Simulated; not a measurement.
# Cd2SnO4: gradients and densities at the nuclei, part 2 of 3

Aim: the electric field gradients, contact densities and, where there is spin, contact fields at the nuclei of Cd2SnO4, and how far they depend on positions and on the level of theory. The cell is a computed entry of the Materials Project. Planned: a single point, then r2SCAN, then a check of width.

DFT, PBE, plane-wave PAW, default files, scalar-relativistic, as far as a step names no other.

### Step 3. Functional r2SCAN

File input.yaml:

```yaml
crystal:
  lattice:
    - [0.0, 4.665911, 4.665911]
    - [4.665911, 0.0, 4.665911]
    - [4.665911, 4.665911, 0.0]
  atoms:
    - { symbol: Cd, position: [0.625, 0.125, 0.125] }
    - { symbol: Cd, position: [0.125, 0.625, 0.125] }
    - { symbol: Cd, position: [0.125, 0.125, 0.625] }
    - { symbol: Cd, position: [0.125, 0.125, 0.125] }
    - { symbol: Sn, position: [0.5, 0.5, 0.5] }
    - { symbol: Sn, position: [0.75, 0.75, 0.75] }
    - { symbol: O, position: [0.872538, 0.3758206667, 0.3758206667] }
    - { symbol: O, position: [0.3758206667, 0.872538, 0.3758206667] }
    - { symbol: O, position: [0.3758206667, 0.3758206667, 0.872538] }
    - { symbol: O, position: [0.3758206667, 0.3758206667, 0.3758206667] }
    - { symbol: O, position: [0.377462, 0.8741793333, 0.8741793333] }
    - { symbol: O, position: [0.8741793333, 0.377462, 0.8741793333] }
    - { symbol: O, position: [0.8741793333, 0.8741793333, 0.377462] }
    - { symbol: O, position: [0.8741793333, 0.8741793333, 0.8741793333] }
kpoints:
  mp_grid: { grid: [5, 5, 5] }
scf:
  occupations: { method: fermi_dirac, width: 0.02 }
hamiltonian:
  xc: r2scan
  pseudopotentials: { kind: paw }
output:
  forces: true
  stress: true
  populations: true
  efg:
    quadrupole_moments_barn: { Sn: -0.132, O: -0.02558 }
    contact_densities: true
```

On the command line:

```
$ dft run input.yaml --threads 1 --pin off --max-ram 2560MiB --backend cpu --events-out ev --progress --plain --runs-dir out
```

Output:

```text
Warning: RAYON_NUM_THREADS=1 ignored (pool sized by the plan → 1); use --threads N
Cd, Sn: output.efg is read without spin–orbit coupling, which moves field gradients at and beside such atoms by some per cent and up to a factor of two; PAW files take it under magnetization.noncollinear and magnetization.spin_orbit
Engine: dft, x86_64-unknown-linux-gnu
Pseudopotentials: kind: paw
Pseudopotential: Cd, paw, valence charge 20, recommended cutoff 500 eV (meta_gga), Cd.paw
Pseudopotential: Sn, paw, valence charge 14, recommended cutoff 500 eV (meta_gga), Sn.paw
Pseudopotential: O, paw, valence charge 6, recommended cutoff 500 eV (meta_gga), O.paw
Functional definition: r2SCAN
  parameter k0 = 0.174
  parameter k1 = 0.065
  parameter a1 = 4.9479
  exchange = r2scan_x(k0 = k0, k1 = k1, a1 = a1)
  correlation = r2scan_c
Crystal: 14 atoms, lattice volume = 203.161 Å³
Basis set: ecut = 500 eV, 5065 PW (Γ), exchange–correlation on 200×200×200 points (64 copies of the dense FFT grid, shifted against one another)
Bands: 94, of which v1, the nominal top of the filled ones, is band 78 counted from 1 (77 counted from 0)
Symmetry: 48 space group operations
Space group: Fd-3m (ITA 227), of the structure as read, at distance tolerance 5.9e-5 Å
k-points: 10 of 125
Non-local potential: Cd, projectors of the file, l = 0: 3, l = 1: 2, l = 2: 2, l = 3: 1
Non-local potential: Sn, projectors of the file, l = 0: 2, l = 1: 2, l = 2: 2, l = 3: 2
Non-local potential: O, projectors of the file, l = 0: 2, l = 1: 2, l = 2: 1
PAW form: soft (Blöchl's): semilocal exchange-correlation on the pseudo side does not see the compensation charge
PAW frozen core: Cd, regenerated for the run's functional (the file was generated under x = pbe(κ = 0.804, μ = 0.2195149727645171), c = pbe(β = 0.06672455060314922))
PAW frozen core: Sn, regenerated for the run's functional (the file was generated under x = pbe(κ = 0.804, μ = 0.2195149727645171), c = pbe(β = 0.06672455060314922))
PAW frozen core: O, regenerated for the run's functional (the file was generated under x = pbe(κ = 0.804, μ = 0.2195149727645171), c = pbe(β = 0.06672455060314922))
PAW one-centre angular grid: Cd, 590 points (default); XC on 160 Gauss nodes
PAW one-centre angular grid: Sn, 590 points (default); XC on 249 of its mesh's 2787 points in the sphere
PAW one-centre angular grid: O, 302 points (default); XC on 160 Gauss nodes
Initial density: superposition of atomic densities (neutral atoms: chi_scale 0, normalization atom), corrected by the library's trained network
Initial wavefunctions: pseudopotential atomic-orbital guess
Functional: x = r2scan, c = r2scan; τ floored in thin density (d = 2e-4 eV/Å³)
SCF iter   1: F=—  HF=-49697.587421 eV  |F-HF|=—  |Δ(HF+E_count)|=         —  Δρ=1.06e-2  dr2=1.97e-1  dr2_τ=4.47e-1  ethr=1.77e-3  ⟨swp⟩=6.0  Hψ=3457  notcnv=0  defer=5
preconditioner: auto → Resta (q_TF=auto, 2.611 Å⁻¹)  ε∞=4.2  [insulator: Δε(μ)=0.725 eV  Ē_g=16.149 eV  σ=0.020 eV  W_gap=1.00  n_scr=58 (ndim 8)  ℏωp=29.0 eV  f_vac=0.055  D(μ)=0.00/eV (n_scr^D=0)  ε∞_Penn≈4.2]
SCF iter   2: F=—  HF=-49697.717695 eV  |F-HF|=—  |Δ(HF+E_count)|=   1.30e-1  Δρ=5.85e-3  dr2=3.55e-2  dr2_τ=6.69e-3  ethr=1.27e-4  ⟨swp⟩=2.4  Hψ=1680  notcnv=0  defer=95
SCF iter   3: F=—  HF=-49697.718273 eV  |F-HF|=—  |Δ(HF+E_count)|=   5.77e-4  Δρ=1.81e-3  dr2=5.72e-3  dr2_τ=6.89e-4  ethr=2.28e-5  ⟨swp⟩=2.0  Hψ=910  notcnv=0  defer=95
SCF iter   4: F=—  HF=-49697.718139 eV  |F-HF|=—  |Δ(HF+E_count)|=   1.34e-4  Δρ=3.54e-4  dr2=1.66e-4  dr2_τ=2.31e-5  ethr=3.66e-6  ⟨swp⟩=2.0  Hψ=1277  notcnv=0  defer=95
SCF iter   5: F=—  HF=-49697.718227 eV  |F-HF|=—  |Δ(HF+E_count)|=   8.83e-5  Δρ=8.31e-5  dr2=1.68e-5  dr2_τ=9.08e-7  ethr=1.06e-7  ⟨swp⟩=2.0  Hψ=1282  notcnv=0  defer=95
SCF iter   6: F=—  HF=-49697.718062 eV  |F-HF|=—  |Δ(HF+E_count)|=   1.65e-4  Δρ=1.69e-5  dr2=4.53e-7  dr2_τ=4.39e-8  ethr=1.08e-8  ⟨swp⟩=2.0  Hψ=1353  notcnv=0  defer=95
SCF iter   7: F=-49697.718062 eV  HF=-49697.718062 eV  |F-HF|=5.10e-8  |Δ(HF+E_count)|=   1.24e-7  Δρ=6.47e-6  dr2=8.89e-8  dr2_τ=3.00e-9  ethr=6.41e-11  ⟨swp⟩=11.1  Hψ=4863  notcnv=0
SCF 1 converged in 7 iterations: F = -49697.718062 eV  dr2 = 8.89e-8
SCF converged after 7 iterations
Free energy (F): -49697.718062 eV
Harris-Foulkes:  -49697.718062 eV  (|F-HF|=5.10e-8)
Internal energy: -49697.718062 eV  (E = F + TS)
E sigma→0 (E₀):  -49697.718062 eV
Fermi energy:    8.785104 eV
--- Per-component energies (eV) ---
  E_band       = -2053.336605
  E_kinetic    = 3793.901808
  E_local      = -17876.877979  (includes V_loc(G=0)·N_el)
  E_nonlocal   = 468.215027
  E_hartree    = 8379.308056
  E_xc         = -1997.612763
  E_vxc        = -2020.538205  (∫ρ·V_xc dr)
  E_paw        = -26050.639017  (= ΣΔE_a)
  E_vpaw       = -3311.775432  (= ΣTr[D̂ρ^β])
  E_aug_tail   = 0.008750  (compensation charges beyond the density's cutoff)
  E_vtau       = 135.085200  (kinetic-family band-sum trace: ∫τ·v_τ [+ j·A + Jᵃ·Aᵃ] dr)
  E_ewald      = -16412.977975
  E_core_change = -1.043970  (= ΣΔE_core)
  E_smearing   = -0.000000  (= −TS)
  E_closure    = 0.000000  (closes the sum)
  Σ components = -49697.718062   (vs F -49697.718062, Δ=0.00e0)
--- Forces (eV/Å), atoms counted from 1 ---
  atom   1  Cd     0.00000000    -0.00000000    -0.00000000
  atom   2  Cd     0.00000000    -0.00000000    -0.00000000
  atom   3  Cd     0.00000000     0.00000000    -0.00000000
  atom   4  Cd     0.00000000    -0.00000000     0.00000000
  atom   5  Sn    -0.00000000     0.00000000    -0.00000000
  atom   6  Sn    -0.00000000     0.00000000    -0.00000000
  atom   7  O      0.10418656    -0.10418656    -0.10418656
  atom   8  O     -0.10418656     0.10418656    -0.10418656
  atom   9  O     -0.10418656    -0.10418656     0.10418656
  atom  10  O      0.10418656     0.10418656     0.10418656
  atom  11  O     -0.10418656     0.10418656     0.10418656
  atom  12  O      0.10418656    -0.10418656     0.10418656
  atom  13  O      0.10418656     0.10418656    -0.10418656
  atom  14  O     -0.10418656    -0.10418656    -0.10418656
  max |Σ_I F_I| component: 4.16e-17 eV/Å
--- Stress (GPa, compression-positive) ---
       -6.180736      -0.000000      -0.000000
       -0.000000      -6.180736      -0.000000
       -0.000000       0.000000      -6.180736
  P = ⅓ Tr σ = -6.1807 GPa (-61.807 kbar)
--- PAW observables at the nuclei: V_zz in 10²¹ V/m², potentials from the cell's mean, atoms counted from 1 ---
  atom   1  Cd V_zz =    +5.137727   η = 0.0000   by run symmetry: allowed
            electrostatic potential = -7707.775888 V   contact ρ = 1035168.518329 e/Å³
  atom   2  Cd V_zz =    +5.137727   η = 0.0000   by run symmetry: allowed
            electrostatic potential = -7707.775888 V   contact ρ = 1035168.518329 e/Å³
  atom   3  Cd V_zz =    +5.137727   η = 0.0000   by run symmetry: allowed
            electrostatic potential = -7707.775888 V   contact ρ = 1035168.518329 e/Å³
  atom   4  Cd V_zz =    +5.137727   η = 0.0000   by run symmetry: allowed
            electrostatic potential = -7707.775888 V   contact ρ = 1035168.518329 e/Å³
  atom   5  Sn V_zz =    -0.000000   η = 0.0000   by run symmetry: forbidden   C_q = +0.0000 MHz
            electrostatic potential = -8172.721559 V   contact ρ = 1235479.168143 e/Å³
  atom   6  Sn V_zz =    -0.000000   η = 0.0000   by run symmetry: forbidden   C_q = +0.0000 MHz
            electrostatic potential = -8172.721559 V   contact ρ = 1235479.168143 e/Å³
  atom   7  O  V_zz =   +10.248198   η = 0.0000   by run symmetry: allowed   C_q = -6.3387 MHz
            electrostatic potential = -625.560409 V   contact ρ = 2153.411566 e/Å³
  atom   8  O  V_zz =   +10.248198   η = 0.0000   by run symmetry: allowed   C_q = -6.3387 MHz
            electrostatic potential = -625.560409 V   contact ρ = 2153.411566 e/Å³
  atom   9  O  V_zz =   +10.248198   η = 0.0000   by run symmetry: allowed   C_q = -6.3387 MHz
            electrostatic potential = -625.560409 V   contact ρ = 2153.411566 e/Å³
  atom  10  O  V_zz =   +10.248198   η = 0.0000   by run symmetry: allowed   C_q = -6.3387 MHz
            electrostatic potential = -625.560409 V   contact ρ = 2153.411566 e/Å³
  atom  11  O  V_zz =   +10.248198   η = 0.0000   by run symmetry: allowed   C_q = -6.3387 MHz
            electrostatic potential = -625.560409 V   contact ρ = 2153.411566 e/Å³
  atom  12  O  V_zz =   +10.248198   η = 0.0000   by run symmetry: allowed   C_q = -6.3387 MHz
            electrostatic potential = -625.560409 V   contact ρ = 2153.411566 e/Å³
  atom  13  O  V_zz =   +10.248198   η = 0.0000   by run symmetry: allowed   C_q = -6.3387 MHz
            electrostatic potential = -625.560409 V   contact ρ = 2153.411566 e/Å³
  atom  14  O  V_zz =   +10.248198   η = 0.0000   by run symmetry: allowed   C_q = -6.3387 MHz
            electrostatic potential = -625.560409 V   contact ρ = 2153.411566 e/Å³
--- Band table (eV; the first three rows and the last of 10) ---
  k-point 0: bands = ["-94.1193", "-94.1185", "-94.1185", "-94.1185", "-54.3932", "-54.3804", "-54.3804", "-54.3804", "-54.2780", "-54.2780", "-54.2774", "-54.2774", "-54.2774", "-54.2731", "-54.2731", "-54.2731", "-12.6201", "-12.6201", "-12.6201", "-12.6162", "-12.6162", "-12.6162", "-12.1888", "-12.1888", "-12.1796", "-12.1796", "-9.8137", "-9.2533", "-8.5159", "-8.5159", "-8.5159", "-8.4853", "-8.4853", "-8.4853", "0.7508", "1.7164", "1.7164", "1.7164", "1.8044", "1.8044", "2.1328", "2.1328", "2.1328", "2.1654", "2.1654", "2.1654", "2.1836", "2.3933", "2.3933", "2.5549", "2.5549", "2.5549", "2.7404", "2.7404", "2.7404", "2.7447", "4.8263", "4.8263", "4.8263", "5.4313", "5.4313", "5.5901", "5.5901", "5.5901", "7.0073", "7.0073", "7.0073", "7.6809", "7.6809", "7.6809", "7.7009", "7.7009", "7.7009", "8.4255", "8.4255", "8.4255", "8.4447", "8.4447", "9.0729", "11.5306", "13.8825", "13.8825", "13.8825", "15.2206", "15.2206", "15.2206", "15.5590", "17.2638", "17.2638", "17.2638", "17.2992", "19.2931", "19.5435", "19.5435"]
  k-point 1: bands = ["-94.1192", "-94.1185", "-94.1185", "-94.1185", "-54.3923", "-54.3812", "-54.3803", "-54.3803", "-54.2779", "-54.2779", "-54.2775", "-54.2772", "-54.2772", "-54.2736", "-54.2736", "-54.2732", "-12.6253", "-12.6198", "-12.6198", "-12.6164", "-12.6164", "-12.6136", "-12.1882", "-12.1882", "-12.1802", "-12.1802", "-9.7433", "-9.2845", "-8.5704", "-8.5151", "-8.5151", "-8.4873", "-8.4873", "-8.4869", "0.9173", "1.5103", "1.7623", "1.7623", "1.8390", "1.8390", "2.1065", "2.1125", "2.1125", "2.1271", "2.1767", "2.1767", "2.1894", "2.3842", "2.3842", "2.5344", "2.5344", "2.6562", "2.6562", "2.7311", "2.7404", "2.9681", "4.8256", "4.8899", "4.8899", "5.4292", "5.5076", "5.5076", "5.7188", "5.7188", "6.8994", "6.8994", "7.0676", "7.0828", "7.2610", "7.6006", "7.6006", "7.6834", "7.6834", "8.2244", "8.2244", "8.3438", "8.4108", "8.4108", "9.8970", "11.9280", "14.0768", "14.1988", "14.1988", "14.5894", "15.4854", "15.4854", "15.9443", "17.2511", "17.2511", "17.3747", "17.7371", "18.7101", "19.4806", "19.4806"]
  k-point 2: bands = ["-94.1191", "-94.1187", "-94.1185", "-94.1185", "-54.3904", "-54.3831", "-54.3803", "-54.3803", "-54.2778", "-54.2778", "-54.2775", "-54.2763", "-54.2763", "-54.2745", "-54.2745", "-54.2732", "-12.6332", "-12.6191", "-12.6191", "-12.6168", "-12.6168", "-12.6099", "-12.1868", "-12.1868", "-12.1815", "-12.1815", "-9.5836", "-9.3611", "-8.7186", "-8.5136", "-8.5136", "-8.4909", "-8.4909", "-8.4489", "1.2050", "1.4102", "1.7886", "1.7886", "1.9234", "1.9848", "1.9848", "2.0676", "2.0676", "2.1179", "2.1858", "2.2333", "2.2333", "2.3476", "2.3476", "2.4303", "2.4303", "2.5538", "2.5538", "2.7203", "2.7404", "3.5895", "4.6429", "5.0880", "5.0880", "5.3774", "5.3823", "5.3823", "6.1326", "6.1326", "6.4185", "6.5690", "6.8359", "6.8359", "7.2304", "7.3342", "7.3342", "7.5787", "7.5787", "7.9366", "7.9366", "8.1861", "8.3815", "8.3815", "11.1159", "12.1057", "14.1326", "14.4708", "14.9315", "14.9315", "15.5718", "15.5718", "16.3241", "17.0755", "17.6911", "17.6911", "18.1813", "18.7807", "18.7807", "18.8147"]
  k-point 9: bands = ["-94.1190", "-94.1188", "-94.1185", "-94.1185", "-54.3884", "-54.3851", "-54.3803", "-54.3803", "-54.2778", "-54.2777", "-54.2770", "-54.2764", "-54.2755", "-54.2753", "-54.2744", "-54.2739", "-12.6317", "-12.6269", "-12.6193", "-12.6169", "-12.6114", "-12.6108", "-12.1854", "-12.1853", "-12.1830", "-12.1830", "-9.4883", "-9.3885", "-8.7135", "-8.6402", "-8.5170", "-8.4880", "-8.4527", "-8.4525", "1.2613", "1.3629", "1.6717", "1.8279", "1.9527", "1.9827", "2.0542", "2.1051", "2.1167", "2.1190", "2.2296", "2.2499", "2.2847", "2.3097", "2.3390", "2.3530", "2.4403", "2.4731", "2.5250", "2.5880", "3.2448", "3.6863", "4.5147", "4.6667", "5.4367", "5.4850", "5.7150", "5.8211", "5.8728", "6.1319", "6.1330", "6.3915", "6.6468", "6.7416", "6.8673", "7.2607", "7.4628", "7.5007", "7.6745", "7.6945", "7.7512", "7.8909", "8.2382", "8.3177", "12.0783", "12.7616", "13.5492", "13.7124", "15.5140", "15.8141", "15.8584", "15.9444", "16.6965", "17.0840", "17.4016", "17.7286", "18.7820", "18.7985", "19.0079", "19.1464"]
--- Löwdin populations: 14 sites ---
  site symbol       q [e]
     0     Cd     18.5304
     1     Cd     18.5304
     2     Cd     18.5304
     3     Cd     18.5304
     4     Sn     12.3446
     5     Sn     12.3446
     6      O      7.0357
     7      O      7.0357
     8      O      7.0357
     9      O      7.0357
    10      O      7.0357
    11      O      7.0357
    12      O      7.0357
    13      O      7.0357
  spilling = 0.005792 (of n_electrons = 156.000000)
```

Wall time 32 s (1 thread of Intel Xeon Platinum 8259CL at 2.50GHz (Skylake/Cascade Lake), shared host); peak memory 1.2 GiB.

At the end: gap on the mesh 0.63 eV, largest force 0.180 eV/Å, pressure -6.2 GPa.

Beside the values of step 2 (V_zz in 10²¹ V/m²):

| site | atoms | V_zz, PBE | V_zz, r2SCAN | η, PBE | η, r2SCAN |
| --- | --- | --- | --- | --- | --- |
| Cd | 1, 2, 3, … | 4.97 | 5.14 | 0.00 | 0.00 |
| Sn | 5, 6 | 0.00 | 0.00 | – | – |
| O | 7, 8, 9, … | 10.29 | 10.25 | 0.00 | 0.00 |

The sizes of the gradients above 0.15 moved by 3 % at Cd (4.97 to 5.14). The cutoff follows the datasets, from 420 to 500 eV.

(Continued in part 3 of 3.)
